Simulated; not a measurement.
# TiO2 (P1): settings compared, part 2 of 2

The steps go on from the part before.

### Step 4. Single point, PBE

input.yaml reads:

```yaml
crystal:
  lattice:
    - [2.9682645463, 0.0, 0.0]
    - [0.0002080834, 4.7076067549, 0.0]
    - [1.4835696211, 0.242353462, 7.0834647979]
  atoms:
    - { symbol: Ti, position: [0.00337187, 0.00038881, 0.00070319] }
    - { symbol: Ti, position: [0.34464021, 0.48025965, 0.31695987] }
    - { symbol: Ti, position: [0.66170814, 0.52047436, 0.68449636] }
    - { symbol: O, position: [0.44003816, 0.18543769, 0.1285388] }
    - { symbol: O, position: [0.77792634, 0.29772875, 0.45187807] }
    - { symbol: O, position: [0.10123624, 0.30895342, 0.80624322] }
    - { symbol: O, position: [0.90649721, 0.69183699, 0.19517157] }
    - { symbol: O, position: [0.22940715, 0.70300728, 0.54951473] }
    - { symbol: O, position: [0.56802567, 0.81530006, 0.87282718] }
hamiltonian:
  xc: pbe
  pseudopotentials: { kind: paw }
kpoints:
  mp_grid: { grid: [9, 6, 4] }
scf:
  occupations: { method: fermi_dirac, width: 0.05 }
basis:
  ecutwfc: "600 eV"
output:
  forces: true
  stress: true
  eigenvalues: true
```

Potentials or basis: built-in PAW.

Command:

```bash
$ dft run input.yaml --threads 4 --pin off --max-ram 11264MiB --backend cpu --events-out ev --progress --plain --runs-dir out
```

Output:

```text
Warning: RAYON_NUM_THREADS=4 ignored (pool sized by the plan → 4); use --threads N
Engine: dft, aarch64-unknown-linux-gnu
Pseudopotentials: kind: paw
Pseudopotential: Ti, paw, valence charge 12, recommended cutoff 420 eV (normal), Ti.paw
Pseudopotential: O, paw, valence charge 6, recommended cutoff 420 eV (normal), O.paw
Functional definition: PBE
  parameter kappa = 0.804
  parameter beta = 0.06672455060314922
  exchange = pbe_x(kappa = kappa, mu = beta*pi^2/3)
  correlation = pbe_c(beta = beta)
Crystal: 9 atoms, lattice volume = 98.980 Å³
Basis set: ecut = 600 eV, 3291 PW (Γ), exchange–correlation on 48×80×120 points (8 copies of the dense FFT grid, shifted against one another)
Bands: 45, of which v1, the nominal top of the filled ones, is band 36 counted from 1 (35 counted from 0)
Symmetry: 1 space group operations
Space group: P1 (ITA 1), of the structure as read, at distance tolerance 4.6e-5 Å
k-points: 110 of 216 (time reversal used)
Non-local potential: Ti, projectors of the file, l = 0: 3, l = 1: 2, l = 2: 3, l = 3: 1
Non-local potential: O, projectors of the file, l = 0: 2, l = 1: 2, l = 2: 1
PAW form: soft (Blöchl's): semilocal exchange-correlation on the pseudo side does not see the compensation charge
PAW one-centre angular grid: Ti, 590 points (default); XC on 64 Gauss nodes
PAW one-centre angular grid: O, 110 points (default); XC on 64 Gauss nodes
Initial density: superposition of atomic densities (neutral atoms: chi_scale 0, normalization atom), corrected by the library's trained network
Initial wavefunctions: pseudopotential atomic-orbital guess
Functional: x = pbe(κ = 0.804, μ = 0.2195149727645171), c = pbe(β = 0.06672455060314922)
SCF iter   1: F=—  HF=-10915.785779 eV  |F-HF|=—  |Δ(HF+E_count)|=         —  Δρ=3.45e-3  dr2=8.22e-3  ethr=1.77e-3  ⟨swp⟩=5.3  Hψ=19487  notcnv=0
preconditioner: auto → Resta (q_TF=auto, 2.587 Å⁻¹)  ε∞=8.5  [insulator: Δε(μ)=2.250 eV  Ē_g=9.418 eV  σ=0.050 eV  W_gap=1.00  n_scr=30 (ndim 8)  ℏωp=25.9 eV  f_vac=0.075  D(μ)=0.00/eV (n_scr^D=0)  ε∞_Penn≈8.5]
SCF iter   2: F=—  HF=-10915.786233 eV  |F-HF|=—  |Δ(HF+E_count)|=   4.54e-4  Δρ=1.88e-3  dr2=1.53e-3  ethr=1.14e-5  ⟨swp⟩=2.2  Hψ=7515  notcnv=0
SCF iter   3: F=—  HF=-10915.786602 eV  |F-HF|=—  |Δ(HF+E_count)|=   3.69e-4  Δρ=9.27e-4  dr2=6.33e-4  ethr=2.12e-6  ⟨swp⟩=2.0  Hψ=6828  notcnv=0
automatic band count: iteration 3 solves 44 bands in place of 45: the levels show a gap, and the empty bands left out lie too high to hold charge; the band table lists the bands solved (type scf.n_extra_bands for more)
SCF iter   4: F=—  HF=-10915.786726 eV  |F-HF|=—  |Δ(HF+E_count)|=   1.24e-4  Δρ=2.67e-4  dr2=8.83e-5  ethr=8.79e-7  ⟨swp⟩=2.0  Hψ=6657  notcnv=0
SCF iter   5: F=—  HF=-10915.786701 eV  |F-HF|=—  |Δ(HF+E_count)|=   2.51e-5  Δρ=1.26e-4  dr2=1.46e-5  ethr=1.23e-7  ⟨swp⟩=2.0  Hψ=6722  notcnv=0
SCF iter   6: F=—  HF=-10915.786704 eV  |F-HF|=—  |Δ(HF+E_count)|=   3.68e-6  Δρ=6.24e-5  dr2=4.62e-6  ethr=2.03e-8  ⟨swp⟩=2.0  Hψ=6872  notcnv=0
SCF iter   7: F=—  HF=-10915.786705 eV  |F-HF|=—  |Δ(HF+E_count)|=   5.13e-7  Δρ=2.23e-5  dr2=5.92e-7  ethr=6.42e-9  ⟨swp⟩=2.0  Hψ=6766  notcnv=0
SCF iter   8: F=—  HF=-10915.786705 eV  |F-HF|=—  |Δ(HF+E_count)|=   2.29e-7  Δρ=1.64e-5  dr2=2.73e-7  ethr=8.23e-10  ⟨swp⟩=2.0  Hψ=7362  notcnv=0
SCF iter   9: F=-10915.786705 eV  HF=-10915.786705 eV  |F-HF|=3.65e-9  |Δ(HF+E_count)|=   1.16e-8  Δρ=4.85e-6  dr2=2.42e-8  ethr=1.39e-10  ⟨swp⟩=5.4  Hψ=19886  notcnv=0
SCF 1 converged in 9 iterations: F = -10915.786705 eV  dr2 = 2.42e-8
SCF converged after 9 iterations
Free energy (F): -10915.786705 eV
Harris-Foulkes:  -10915.786705 eV  (|F-HF|=3.65e-9)
Internal energy: -10915.786705 eV  (E = F + TS)
E sigma→0 (E₀):  -10915.786705 eV
Fermi energy:    9.071470 eV
--- Per-component energies (eV) ---
  E_band       = -651.458568
  E_kinetic    = 1869.312203
  E_local      = -5211.255248  (includes V_loc(G=0)·N_el)
  E_nonlocal   = 295.550030
  E_hartree    = 2022.239624
  E_xc         = -738.964835
  E_vxc        = -935.848978  (∫ρ·V_xc dr)
  E_paw        = -4083.024206  (= ΣΔE_a)
  E_vpaw       = -713.693511  (= ΣTr[D̂ρ^β])
  E_aug_tail   = 0.003820  (compensation charges beyond the density's cutoff)
  E_ewald      = -5069.648093
  E_smearing   = -0.000000  (= −TS)
  E_closure    = 0.000000  (closes the sum)
  Σ components = -10915.786705   (vs F -10915.786705, Δ=0.00e0)
--- Forces (eV/Å), atoms counted from 1 ---
  atom   1  Ti     0.00017163    -0.00186893     0.00210457
  atom   2  Ti     0.00364331     0.02015528     0.09394460
  atom   3  Ti     0.00108506    -0.01678407    -0.09775476
  atom   4  O     -0.00117624    -0.00796073     0.02900360
  atom   5  O      0.00754247    -0.11765220     0.01284185
  atom   6  O     -0.00241710    -0.04198720    -0.00894689
  atom   7  O     -0.00011852     0.04033365     0.00848485
  atom   8  O     -0.00389140     0.11662009    -0.01154941
  atom   9  O     -0.00483921     0.00914376    -0.02812810
  max |Σ_I F_I| component: 3.49e-7 eV/Å
--- Stress (GPa, compression-positive) ---
        3.268666      -0.017288       0.007835
       -0.017288       4.049997      -0.114735
        0.007835      -0.114735       3.649611
  P = ⅓ Tr σ = 3.6561 GPa (36.561 kbar)
--- Band table (eV; the first three rows and the last of 110) ---
  k-point 0: bands = ["-48.7229", "-48.5824", "-48.5485", "-25.0150", "-25.0116", "-24.9469", "-24.8345", "-24.8183", "-24.7801", "-24.7059", "-24.6849", "-24.6314", "-9.9373", "-8.9787", "-8.8824", "-8.3932", "-8.3564", "-8.0262", "2.9731", "3.1975", "3.5318", "3.6717", "4.2520", "4.3826", "4.7061", "4.7259", "4.8042", "5.3469", "5.8985", "6.3055", "6.3507", "7.0365", "7.4968", "7.5873", "7.6783", "7.8920", "10.2157", "10.6150", "10.7515", "10.8848", "11.0796", "11.1219", "11.3456", "11.6569"]
  k-point 1: bands = ["-48.7228", "-48.5826", "-48.5484", "-25.0384", "-24.9942", "-24.9309", "-24.8346", "-24.8323", "-24.7697", "-24.7125", "-24.6844", "-24.6317", "-9.8442", "-9.2331", "-8.8406", "-8.3608", "-8.2313", "-8.0582", "2.8012", "3.2128", "3.4206", "3.9244", "4.2605", "4.3530", "4.3744", "4.7038", "5.2033", "5.5732", "5.9846", "6.2693", "6.5316", "7.0226", "7.3136", "7.3283", "7.4686", "7.9506", "10.2998", "10.7119", "10.7572", "10.7809", "10.9954", "11.0426", "11.3230", "11.8736"]
  k-point 2: bands = ["-48.7228", "-48.5827", "-48.5484", "-25.0492", "-24.9879", "-24.9151", "-24.8436", "-24.8347", "-24.7625", "-24.7196", "-24.6839", "-24.6321", "-9.6143", "-9.5549", "-8.8439", "-8.3060", "-8.1291", "-8.1140", "2.6397", "3.2330", "3.5527", "3.8970", "4.1205", "4.2696", "4.3663", "4.6821", "5.5885", "5.9979", "6.2005", "6.2687", "6.3351", "6.7787", "7.0597", "7.1178", "7.6633", "7.7983", "10.3504", "10.6103", "10.7763", "10.9140", "10.9514", "11.1114", "11.1275", "12.0786"]
  k-point 109: bands = ["-48.6850", "-48.5306", "-48.5246", "-25.2577", "-25.1237", "-25.1173", "-24.9015", "-24.8897", "-24.7905", "-24.7620", "-24.7305", "-24.7288", "-8.9258", "-8.8394", "-8.5940", "-8.4709", "-8.3380", "-8.2125", "3.2971", "3.4660", "3.8409", "3.9409", "4.1726", "4.3995", "4.4830", "4.8466", "5.0965", "5.6439", "5.8631", "5.9978", "6.1696", "6.2896", "6.5189", "6.6221", "6.9012", "7.1763", "10.5109", "10.6211", "11.0905", "11.2781", "11.3908", "11.4925", "11.6238", "11.9070"]
```

It took 20 s on 4 threads of Arm Neoverse V1, shared host; peak memory 0.84 GiB.

Results:

```yaml
Free_energy: -10915.7867 eV
Pressure: 3.7 GPa
Largest_force: 0.119 eV/Å
Band_gap_on_the_k_mesh: 2.27 eV, indirect (least direct gap 2.32 eV)
```

Forces in eV/Å, atoms in the order of the input:
```
Ti   0.000 -0.002  0.002
Ti   0.004  0.020  0.094
Ti   0.001 -0.017 -0.098
O   -0.001 -0.008  0.029
O    0.008 -0.118  0.013
O   -0.002 -0.042 -0.009
O    0.000  0.040  0.008
O   -0.004  0.117 -0.012
O   -0.005  0.009 -0.028
```

Caveat: odd divisions of the mesh miss points on the zone boundary, where band edges often lie, so the gap on the mesh can be too wide.

### Step 5. Relaxation of cell and atoms, PBE

input.yaml, as its differences from that of step 4:

```diff
@@ -22,4 +22,2 @@
   occupations: { method: fermi_dirac, width: 0.05 }
-basis:
-  ecutwfc: "600 eV"
 output:
@@ -28 +26,5 @@
   eigenvalues: true
+relax:
+  f_tol: 0.01
+  max_steps: 40
+  cell: { stress_tol: 0.05 }
```

Command:

```bash
$ dft run input.yaml --threads 4 --pin off --max-ram 11264MiB --backend cpu --events-out ev --progress --plain --runs-dir out
```

It took 5.3 min on 4 threads of Arm Neoverse V2, shared host; peak memory 0.66 GiB.

Results (log left out):

* Free energy: -10915.7742 eV
* Relaxed volume: 11.26 Å³/atom
* Relaxed cell: a = 2.979 Å, b = 4.777 Å, c = 7.280 Å, α = 88.62°, β = 78.19°, γ = 90.00°
* Space group after relaxing (to 0.05 Å): C2 (No. 5)
* Energy gained by relaxing: 3.0 meV/atom
* Ionic steps: 23
* Pressure after relaxing: 0.0 GPa
* Band gap on the k mesh: 2.32 eV, indirect (least direct gap 2.37 eV)

Forces on the atoms (eV/Å):
```
Ti   0.000  0.000  0.000
Ti   0.000  0.000  0.003
Ti   0.000  0.000 -0.003
O    0.000 -0.001  0.000
O    0.000  0.000  0.001
O    0.000 -0.001  0.000
O    0.000  0.001  0.001
O    0.000  0.000 -0.001
O    0.000  0.001  0.000
```

The path:
| step | energy change (eV) | largest force (eV/Å) | volume (Å³) |
| --- | --- | --- | --- |
| 1 | 0.0000 | 0.1189 | 98.98 |
| 2 | -0.0141 | 0.0856 | 100.49 |
| 3 | -0.0139 | 0.0388 | 101.00 |
| 4 | -0.0139 | 0.0358 | 101.05 |
| 5 | -0.0141 | 0.0278 | 101.06 |
| 6 | -0.0143 | 0.0167 | 101.05 |
| 7 | -0.0144 | 0.0124 | 101.04 |
| 8 | -0.0145 | 0.0041 | 101.04 |
| 9 | -0.0145 | 0.0019 | 101.03 |
| 10 | -0.0145 | 0.0035 | 101.04 |
| 11 | -0.0145 | 0.0019 | 101.04 |
| 12 | -0.0145 | 0.0020 | 101.04 |
| 13 | -0.0145 | 0.0021 | 101.04 |
| 14 | -0.0145 | 0.0033 | 101.03 |
| 15 | -0.0145 | 0.0051 | 101.03 |
| 16 | -0.0145 | 0.0112 | 101.04 |
| 17 | -0.0144 | 0.0161 | 101.07 |
| 18 | -0.0151 | 0.0083 | 101.17 |
| 19 | -0.0150 | 0.0073 | 101.18 |
| 20 | -0.0264 | 0.0073 | 101.18 |
| 21 | -0.0257 | 0.0090 | 101.37 |
| 22 | -0.0258 | 0.0029 | 101.36 |
| 23 | -0.0266 | 0.0029 | 101.36 |

Final structure:
```cif
data_structure
_symmetry_space_group_name_H-M 'P 1'
_symmetry_Int_Tables_number 1
_cell_length_a 2.9788
_cell_length_b 4.7769
_cell_length_c 7.2795
_cell_angle_alpha 88.615
_cell_angle_beta 78.193
_cell_angle_gamma 90.000
_cell_volume 101.36
loop_
_atom_site_label
_atom_site_type_symbol
_atom_site_fract_x
_atom_site_fract_y
_atom_site_fract_z
_atom_site_occupancy
Ti1 Ti 0.97712 0.00038 0.00070 1
Ti2 Ti 0.34624 0.48660 0.31700 1
Ti3 Ti 0.66244 0.51415 0.68440 1
O1 O 0.44429 0.18736 0.12828 1
O2 O 0.78306 0.30229 0.44934 1
O3 O 0.10602 0.30521 0.80479 1
O4 O 0.91010 0.69554 0.19662 1
O5 O 0.23171 0.69846 0.55207 1
O6 O 0.57187 0.81339 0.87313 1
```

Levels at points of the mesh, in eV from the valence-band top:
| k point | band 34 | band 35 | band 36 | band 37 | band 38 | band 39 |
| --- | --- | --- | --- | --- | --- | --- |
| (0.00, 0.00, 0.00) | -0.39 | -0.27 | -0.05 | 2.32 | 2.68 | 2.80 |
| (0.00, 0.00, -0.50) | -0.82 | -0.30 | -0.14 | 2.46 | 2.65 | 2.72 |
| (0.00, -0.50, 0.00) | -0.87 | -0.82 | -0.74 | 2.42 | 2.69 | 2.70 |
| (0.00, -0.50, -0.50) | -0.70 | -0.68 | -0.22 | 2.35 | 2.60 | 2.67 |

Caveat: odd divisions of the mesh miss points on the zone boundary, where band edges often lie, so the gap on the mesh can be too wide; the plane-wave basis is chosen anew once the cell has moved, so the energies of steps on either side of that aren't comparable; the pressure holds a Pulay correction of +0.7 GPa for the finite cutoff. A k mesh can miss the band edges.

### Step 6. Overview

```csv
task,level,cell,cutoff (eV),gap on the mesh (eV),pressure (GPa),relaxed volume (Å³/atom)
relaxation of cell and atoms,LDA,relaxed,420,2.30,0.0,10.57
relaxation of cell and atoms,RPBE,relaxed,420,2.46,0.0,11.64
single point,PBE,as given,600,2.27,3.7,-
relaxation of cell and atoms,PBE,relaxed,420,2.32,0.0,11.26
```

Alike in all rows: potentials or basis built-in PAW; no spin polarisation; k mesh 9 × 6 × 4; smearing fermi-dirac 0.05 eV.

Caveats: odd divisions of the mesh miss points on the zone boundary, where band edges often lie, so the gap on the mesh can be too wide; the plane-wave basis is chosen anew once the cell has moved, so the energies of steps on either side of that aren't comparable (some runs); the PAW data sets come from PBE, with cores solved anew for the run's functional, which leaves a small shift of forces and pressure (some runs).

Total energies depend on the potentials used, so only differences within one code and one set of settings carry meaning.
